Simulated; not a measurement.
The system is MnIr.

```xyz
2
Lattice="2.7259 0.0000 0.0000 0.0000 2.7259 0.0000 0.0000 0.0000 3.6430" Properties=species:S:1:pos:R:3 pbc="T T T"
Ir    0.0000    0.0000    0.0000
Mn    1.3629    1.3629    1.8215
```

```yaml
Program: an electronic-structure code
Task: relaxation of cell and atoms
Functional: HSE06
Potentials_or_basis: built-in PAW
Cutoff: "420 eV (not typed: the program's choice for these potentials)"
k_mesh: 5 × 5 × 4
Occupations: fermi-dirac, width 0.05 eV
Spin: collinear spin, ferromagnetic start
Starting_moments: "[0.6, 4.0] μB"
```

At the start: volume 13.53 Å³/atom.

**Question.** How do energy, volume and symmetry change on relaxing?

**Answer.** It ends after 12 steps and the volume is 14.15 Å³/atom (+4.5 %); space group P4/mmm (No. 123, to 0.05 Å); moment 3.50 μB per cell.

Step by step:
```csv
step,energy change (eV),largest force (eV/Å),volume (Å³)
1,0.0000,0.0000,27.07
2,-0.1802,0.0000,29.01
3,-0.2127,0.0000,28.66
4,-0.2209,0.0000,28.22
5,-0.2245,0.0000,28.13
6,-0.2256,0.0000,28.20
7,-0.2258,0.0000,28.42
8,-0.2265,0.0000,28.30
9,-0.2265,0.0000,28.29
10,-0.2277,0.0000,28.29
11,-0.2277,0.0000,28.30
12,-0.2277,0.0000,28.30
```

Final structure:
```cif
data_structure
_symmetry_space_group_name_H-M 'P 1'
_symmetry_Int_Tables_number 1
_cell_length_a 2.9263
_cell_length_b 2.9263
_cell_length_c 3.3047
_cell_angle_alpha 90.000
_cell_angle_beta 90.000
_cell_angle_gamma 90.000
_cell_volume 28.30
loop_
_atom_site_label
_atom_site_type_symbol
_atom_site_fract_x
_atom_site_fract_y
_atom_site_fract_z
_atom_site_occupancy
Ir1 Ir 0.00000 0.00000 0.00000 1
Mn1 Mn 0.50000 0.50000 0.50000 1
```

Caveat: the k mesh is coarse (spacing up to 0.46 Å⁻¹), so the values aren't converged, least of all with exact exchange; the magnetic or orbital state may not be the lowest; the plane-wave basis is chosen anew once the cell has moved, so the energies of steps on either side of that aren't comparable; the PAW data sets come from PBE, with cores solved anew for the run's functional, which leaves a small shift of forces and pressure; the starting moments weren't kept.

Run time: the HSE06 cell relaxation behind this (2 atoms in its input) took 5.3 min of wall time on one NVIDIA H100 GPU, with 2 threads of AMD EPYC 7R13 (Zen 3). The host was shared, and the program was a development build.
